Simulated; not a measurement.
Crystal: PtS.

```
CELL_PARAMETERS angstrom
3.49446 0.00000 0.00000
0.00000 3.49446 0.00000
0.00000 0.00000 6.11629
ATOMIC_POSITIONS crystal
Pt 0.00000 0.50000 0.00000
Pt 0.50000 0.00000 0.50000
S 0.00000 0.00000 0.25000
S 0.00000 0.00000 0.75000
```

The cell comes from a database or a generator and needn't be the stable form of this composition.

Base run:

| Quantity | Value |
| --- | --- |
| Program | unnamed code |
| Functional | r2SCAN |
| Potentials or basis | all-electron LAPW, scalar-relativistic |
| Cutoff | 281 eV (chosen from the basis error) |
| Basis error allowed | 0.002 eV/atom |
| k mesh | 8 × 8 × 5 |
| Occupations | fermi-dirac, width 0.05 eV |
| Spin | no spin polarisation |

Its results: band gap on the k mesh 0.81 eV, direct; pressure 0.0 GPa.

Q: The run is repeated on the same cell with these changes: functional from r2SCAN to LDA. What comes out?

A: Band gap on the k mesh 0.41 eV, direct; pressure -5.9 GPa.

r2SCAN gives the wider gap, since meta-GGAs in the generalised Kohn-Sham scheme recover part of the derivative discontinuity.

Caveats: spin-orbit coupling is left out, which moves the levels of the heavy elements.

Wall-clock times with 4 atoms in the input: LDA band structure, 40 s; r2SCAN band structure, 46 s. They ran on 2 threads of Arm Neoverse V2. Each time covers all that its run computed. The hosts were shared, so the times are rough. The program was a development build.
